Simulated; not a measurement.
LaOF (started from an entry of an open crystallographic database), relaxed with r2SCAN. The symmetry is P4/nmm (No. 129, tetragonal); conventional cell a = 4.077 Å, c = 5.825 Å, 16.13 Å³ an atom. La has 4 O at 2.39 Å and 4 F at 2.63 Å; O has 4 La at 2.39 Å; F has 4 La at 2.63 Å.

The axes x, y and z are those of this cell:
```xyz
6
Lattice="4.0766 0.0000 0.0000 0.0000 4.0766 0.0000 0.0000 0.0000 5.8250" Properties=species:S:1:pos:R:3 pbc="T T T"
La    0.0000    2.0383    4.1683
La    2.0383    0.0000    1.6567
O     0.0000    0.0000    2.9125
O     2.0383    2.0383    2.9125
F     0.0000    0.0000    0.0000
F     2.0383    2.0383    0.0000
```

Unstrained: PBE gives an indirect gap of 4.599 eV, from k = (0.271, 0.271, -1/2) to k = (0.427, 0.427, -1/2); the least direct gap is 4.687 eV at k = (0.350, 0.350, 1/2). With r2SCAN the valence top lies at k = (0.271, 0.271, -1/2) and the conduction bottom at k = (0.427, 0.427, -1/2), 5.046 eV higher; the smallest vertical gap, at k = (0.350, 0.350, 1/2), is 5.133 eV. The HSE06 gap is indirect, 6.363 eV (k = (0.271, 0.271, -1/2) to M), below the direct gap of 6.457 eV at k = (0.350, 0.350, 1/2). The lowest empty level at k = (0.350, 0.350, 1/2) lies only 38 meV higher, so the place of the conduction bottom isn't settled. Meshes: PBE 6×6×4, r2SCAN 6×6×4, HSE06 4×4×4. Strains are changes of length per length. After each strain the atoms were relaxed again with r2SCAN within the symmetry that the strain leaves, so tilts or polar shifts that break it weren't tested; points keep the names that they have in the unstrained zone. Calculated for a static, non-magnetic cell.

Problem. Estimate what isotropic +4.74 % on every length does to the gap.

Solution. PBE: the gap goes from 4.599 to 4.302 eV (-0.297 eV); the edges go from (0.271, 0.271, -1/2) → (0.427, 0.427, -1/2) to (0.271, 0.271, -1/2) → A. r2SCAN: the gap goes from 5.046 to 4.791 eV (-0.255 eV); the edges go from (0.271, 0.271, -1/2) → (0.427, 0.427, -1/2) to (0.271, 0.271, -1/2) → A. HSE06: the gap goes from 6.363 to 6.048 eV (-0.315 eV); the edges go from (0.271, 0.271, -1/2) → M to (0.271, 0.271, -1/2) → Γ. The r2SCAN energy rises by 99.1 meV an atom.

Problem. Estimate what uniaxial +4.46 % along y, other directions held does to the gap.

Solution. PBE: the gap goes from 4.599 to 4.539 eV (-0.060 eV); the edges go from (0.271, 0.271, -1/2) → (0.427, 0.427, -1/2) to (0.286, 0.266, -1/2) → (0.469, 0.469, -1/2). r2SCAN: the gap goes from 5.046 to 5.008 eV (-0.038 eV); the edges go from (0.271, 0.271, -1/2) → (0.427, 0.427, -1/2) to (0.286, 0.266, -1/2) → (0.469, 0.469, -1/2). HSE06: the gap goes from 6.363 to 6.299 eV (-0.064 eV); the edges go from (0.271, 0.271, -1/2) → M to (0.286, 0.266, -1/2) → M. The r2SCAN energy rises by 17.0 meV an atom.

Problem. Estimate what isotropic +1.88 % on every length does to the gap.

Solution. PBE: the gap goes from 4.599 to 4.492 eV (-0.107 eV); the edges go from (0.271, 0.271, -1/2) → (0.427, 0.427, -1/2) to (0.271, 0.271, -1/2) → (0.448, 0.448, -1/2). r2SCAN: the gap goes from 5.046 to 4.955 eV (-0.091 eV); the edges go from (0.271, 0.271, -1/2) → (0.427, 0.427, -1/2) to (0.271, 0.271, -1/2) → (0.448, 0.448, -1/2). HSE06: the gap goes from 6.363 to 6.281 eV (-0.082 eV). The r2SCAN energy rises by 17.1 meV an atom.

The runs are scalar-relativistic, without spin-orbit coupling.

Where an edge lies off the special points, it is a point of the mesh or the k point where a search put PBE's edge or least direct gap, reused for the other functionals, whose own edges may lie a little apart.

Coordinates of k points refer to the reciprocal vectors of the primitive cell of the runs.

The meshes of the hybrids are coarse, so their gaps aren't converged to the digits shown.

Wall-clock times with 6 atoms in the input: PBE single point (4 runs), 4.6 to 6.1 s each; r2SCAN single point (4 runs), 9.3 to 16 s each; HSE06 single point (4 runs), 3.8 to 4.7 min each. They ran on 4 threads of Intel Xeon at 2.5 GHz (Skylake/Cascade Lake). Launch command: `dft run input.yaml --threads 4 --pin off --max-ram 4608MiB --backend cpu --events-out ev --progress --plain --runs-dir out`. The times give a sense of scale, and aren't a controlled comparison. The hosts were shared, and the program was a development build.
